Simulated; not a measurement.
TaAgO3:

```
Ta Ag O
1.0
     2.76405    1.59583    4.57197
    -2.76405    1.59583    4.57197
     0.00000   -3.19165    4.57197
Ta Ag O
2 2 6
Direct
  0.50000 0.50000 0.50000
  0.00000 0.00000 0.00000
  0.25080 0.25080 0.25080
  0.75080 0.75080 0.75080
  0.25870 0.68920 0.79910
  0.68920 0.79910 0.25870
  0.79910 0.25870 0.68920
  0.75870 0.29910 0.18920
  0.18920 0.75870 0.29910
  0.29910 0.18920 0.75870
```

Below is the output of the program for this cell. Logs are shortened: lines on timing, memory, paths and dates and some standing lists are left out, and cuts for length are marked.

```text
Warning: RAYON_NUM_THREADS=4 ignored (pool sized by the plan → 4); use --threads N
Engine: dft, aarch64-unknown-linux-gnu
Pseudopotentials: kind: paw
Pseudopotential: Ta, paw, valence charge 13, recommended cutoff 420 eV (normal), Ta.paw
Pseudopotential: Ag, paw, valence charge 19, recommended cutoff 420 eV (normal), Ag.paw
Pseudopotential: O, paw, valence charge 6, recommended cutoff 420 eV (normal), O.paw
Functional definition: PBEsol
  exchange = pbesol_x
  correlation = pbesol_c
Crystal: 10 atoms, lattice volume = 121.000 Å³
Basis set: ecut = 420 eV, 2361 PW (Γ), exchange–correlation on 80×80×80 points (8 copies of the dense FFT grid, shifted against one another)
Bands: 60, of which v1, the nominal top of the filled ones, is band 50 counted from 1 (49 counted from 0)
Symmetry: 6 space group operations
Space group: R3c (ITA 161), of the structure as read, at distance tolerance 4.9e-5 Å
k-points: 32 of 216 (time reversal used)
[... 42 lines left out ...]
  E_smearing   = -0.000000  (= −TS)
  E_closure    = 0.000000  (closes the sum)
  Σ components = -38027.239286   (vs F -38027.239286, Δ=0.00e0)
--- Forces (eV/Å), atoms counted from 1 ---
  atom   1  Ta    -0.00000000    -0.00000000    -0.30313697
  atom   2  Ta     0.00000000    -0.00000000    -0.30313697
  atom   3  Ag     0.00000000     0.00000000     0.01783373
  atom   4  Ag    -0.00000000     0.00000000     0.01783373
  atom   5  O     -0.53936555    -0.51756673     0.09509864
  atom   6  O     -0.17854317     0.72588763     0.09509864
  atom   7  O      0.71790871    -0.20832090     0.09509864
  atom   8  O     -0.71790871    -0.20832090     0.09509864
  atom   9  O      0.53936555    -0.51756673     0.09509864
  atom  10  O      0.17854317     0.72588763     0.09509864
  max |Σ_I F_I| component: 1.47e-5 eV/Å
--- Stress (GPa, compression-positive) ---
       -0.098290      -0.000000       0.000000
       -0.000000      -0.098290       0.000000
        0.000000       0.000000       0.644976
  P = ⅓ Tr σ = 0.1495 GPa (1.495 kbar)
--- Band table (eV; the first three rows and the last of 32) ---
  k-point 0: bands = ["-77.4100", "-77.4099", "-56.4481", "-56.4463", "-40.9811", "-40.9800", "-40.9800", "-40.9798", "-40.9787", "-40.9787", "-23.0971", "-23.0971", "-23.0908", "-23.0039", "-23.0039", "-22.9959", "-6.8175", "-5.9619", "-5.9619", "-4.9483", "-4.9483", "-4.9439", "5.4421", "5.4680", "5.4680", "5.9724", "5.9724", "6.0511", "8.0138", "8.0138", "8.1674", "9.2391", "9.2985", "9.2985", "9.3370", "9.4603", "9.4603", "9.8078", "9.8078", "9.9279", "9.9279", "10.1013", "10.1655", "10.1962", "10.1962", "10.6654", "10.6654", "10.8829", "11.2604", "11.2604", "13.5044", "13.6344", "13.6344", "13.6833", "15.5461", "16.9128", "16.9128", "17.4062", "18.5181", "18.5181"]
  k-point 1: bands = ["-77.4100", "-77.4099", "-56.4480", "-56.4464", "-40.9810", "-40.9799", "-40.9799", "-40.9799", "-40.9788", "-40.9788", "-23.0911", "-23.0910", "-23.0846", "-23.0105", "-23.0103", "-23.0024", "-6.7070", "-5.9026", "-5.9009", "-5.0957", "-5.0262", "-5.0195", "5.6197", "5.6653", "5.6934", "6.0084", "6.0952", "6.1756", "7.6605", "7.9166", "8.0283", "8.6241", "8.8368", "9.1421", "9.3221", "9.3992", "9.5620", "9.7705", "9.8315", "9.8779", "9.9402", "10.0897", "10.1625", "10.1866", "10.3837", "10.5944", "10.6167", "11.0539", "11.2139", "11.3085", "13.7500", "13.9006", "13.9553", "14.2754", "15.8387", "16.8427", "16.8985", "17.1570", "18.6386", "18.7062"]
  k-point 2: bands = ["-77.4099", "-77.4099", "-56.4477", "-56.4468", "-40.9808", "-40.9802", "-40.9797", "-40.9797", "-40.9790", "-40.9790", "-23.0746", "-23.0741", "-23.0674", "-23.0283", "-23.0276", "-23.0200", "-6.3974", "-5.7372", "-5.7300", "-5.4714", "-5.2299", "-5.2227", "5.9436", "6.1869", "6.1932", "6.4621", "6.4657", "6.5649", "6.9600", "7.5162", "7.5770", "7.9439", "8.0570", "8.3900", "9.0913", "9.3209", "9.4436", "9.4783", "9.6300", "9.7734", "9.9898", "10.1253", "10.1661", "10.2184", "10.5339", "10.9569", "10.9875", "11.0168", "11.2997", "11.3611", "14.1802", "14.6320", "14.7648", "15.5713", "15.9563", "16.4712", "16.5038", "16.6695", "19.3941", "19.5144"]
  k-point 31: bands = ["-77.4099", "-77.4099", "-56.4472", "-56.4472", "-40.9805", "-40.9805", "-40.9794", "-40.9794", "-40.9794", "-40.9794", "-23.0510", "-23.0510", "-23.0510", "-23.0510", "-23.0446", "-23.0446", "-5.9584", "-5.9584", "-5.4872", "-5.4872", "-5.4872", "-5.4872", "6.4976", "6.4976", "6.8246", "6.8246", "6.8246", "6.8246", "7.2254", "7.2254", "7.2254", "7.2254", "7.4811", "7.4811", "9.1398", "9.1398", "9.1398", "9.1398", "9.4191", "9.4191", "10.1851", "10.1851", "10.1851", "10.1851", "10.8966", "10.8966", "11.2084", "11.2084", "11.2084", "11.2084", "14.8939", "14.8939", "15.7537", "15.7537", "15.7537", "15.7537", "16.5985", "16.5985", "20.1158", "20.1158"]
```

Problem. What input gives this log?

Solution. Single point with PBEsol, no spin polarisation. The files as run (others can give the same):

input.yaml
```yaml
crystal:
  lattice:
    - [2.76405, 1.5958250116, 4.5719666667]
    - [-2.76405, 1.5958250116, 4.5719666667]
    - [0.0, -3.1916500231, 4.5719666667]
  atoms:
    - { symbol: Ta, position: [0.5, 0.5, 0.5] }
    - { symbol: Ta, position: [0.0, 0.0, 0.0] }
    - { symbol: Ag, position: [0.2508, 0.2508, 0.2508] }
    - { symbol: Ag, position: [0.7508, 0.7508, 0.7508] }
    - { symbol: O, position: [0.2587, 0.6892, 0.7991] }
    - { symbol: O, position: [0.6892, 0.7991, 0.2587] }
    - { symbol: O, position: [0.7991, 0.2587, 0.6892] }
    - { symbol: O, position: [0.7587, 0.2991, 0.1892] }
    - { symbol: O, position: [0.1892, 0.7587, 0.2991] }
    - { symbol: O, position: [0.2991, 0.1892, 0.7587] }
hamiltonian:
  xc: pbesol
  pseudopotentials: { kind: paw }
kpoints:
  mp_grid: { grid: [6, 6, 6] }
scf:
  occupations: { method: fermi_dirac, width: 0.05 }
output:
  forces: true
  stress: true
  eigenvalues: true
  write_density: true
  write_potential: true
  elf: true
  volumetric_format: npy
```

Potentials or basis: built-in PAW.
The run is started by
```bash
$ dft run input.yaml --threads 4 --pin off --max-ram 11264MiB --backend cpu --events-out ev --progress --plain --runs-dir out
```

Caveat: the pressure holds a Pulay correction of +0.7 GPa for the finite cutoff; spin-orbit coupling is left out, which moves the levels of the heavy elements; the PAW data sets come from PBE, with cores solved anew for the run's functional, which leaves a small shift of forces and pressure.

Timing: the PBEsol single point behind this (10 atoms in its input) took 6.7 s of wall time on 4 threads of Arm Neoverse V2, with a peak memory of 0.55 GiB. The host was shared, and the program was a development build.
